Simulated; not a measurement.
# Does BaTiO3 in R3m form from BaO and TiO2?

Plane-wave DFT with scalar-relativistic PAW potentials, cutoff 420 eV, Γ-centred meshes chosen by cell and gap, Gaussian smearing with energies taken to zero width. Every cell was relaxed (cell and atoms) in a run of its own, within the symmetry of its start. Functional: LDA.

The ternary relaxed to R3m, 5 atoms in the computed cell, a = 5.576 Å, c = 6.842 Å; sites (symmetry × multiplicity) Ba 3m × 3, Ti 3m × 3, O .m × 9.

Total energies hold large constants for each element; a whole number of eV per atom of each element is taken off below, which cancels in a balanced reaction.

```tsv
compound	lowest structure computed	structures tried	V (Å³/atom)	gap on mesh (eV)	E (eV per formula unit, common shift removed)
BaTiO3	R3m	3	12.28	2.16	-18.5046
BaO	P6_3/mmc	2	19.22	2.37	-5.6198
TiO2	I4_1/amd	7	11.02	2.10	-11.2330
```

Q: Balance the reaction and work out its energy at 0 K.

A: The balance is BaO + TiO2 → BaTiO3. ΔE = -1.652 eV per formula unit, -330 meV/atom, and the volume changes by -14.1 %. The ternary lies below these binaries, so it can form from them; whether it is stable also hangs on other ternaries and on other oxidation states, which this balance leaves out. Against the elements it is bound by 3.51 eV/atom, 11 times the size of this reaction energy: most of the binding is already in the binaries, and stability is decided by the small rest. A lower form of a binary that wasn't tried would raise the value, and a lower form of the ternary would lower it. This functional puts BaO lowest in P6_3/mmc, which isn't its usual phase at room temperature.

Spin-orbit coupling is left out, which matters for the bands of heavy elements.

Run times: 6 timed runs behind this took 1.2 s to 2 min of wall time each (median 11 s), on 1 to 8 threads of various Arm Neoverse and Intel Xeon processors (where recorded). Launch command of the longest: `dft run input.yaml --threads 1 --pin off --max-ram 2560MiB --backend cpu --events-out ev --progress --plain --runs-dir out`. Some hosts were shared with other jobs. The program was a development build.
